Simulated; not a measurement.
The calculation used an electronic-structure code, DFT PBE, scalar-relativistic, plane waves, PAW.

Settings: cutoff 420 eV, Γ-centred mesh 6×6×4 on the computed 6-atom cell, Gaussian smearing of 0.02 eV; no spin polarisation.

Structure with the computed forces (eV/Å) in the last three columns:

```xyz
6
Lattice="4.9954 0.0000 0.0000 0.0000 4.9954 0.0000 0.0000 0.0000 8.2685" Properties=species:S:1:pos:R:3:forces:R:3 pbc="T T T" pressure_GPa=-1.35
K     2.4977    0.0000    5.2904    0.0000    0.0000    0.1650
K     0.0000    2.4977    2.9781    0.0000    0.0000   -0.1650
Mg    0.0000    0.0000    0.0000    0.0000    0.0000    0.0000
Mg    2.4977    2.4977    0.0000    0.0000    0.0000    0.0000
Sb    2.4977    0.0000    1.6329    0.0000    0.0000   -0.0500
Sb    0.0000    2.4977    6.6356    0.0000    0.0000    0.0500
```

Stress tensor (GPa, compression positive):

```
-1.70  0.00  0.00
 0.00 -1.70  0.00
 0.00  0.00 -0.65
```

The PBE single point behind this (6 atoms in its input) took 16 s on one thread (processor not recorded). Command: `dft run input.yaml --threads 1 --pin off --max-ram 1331MiB --backend cpu --events-out ev --progress --plain --runs-dir out`. The program was a development build.
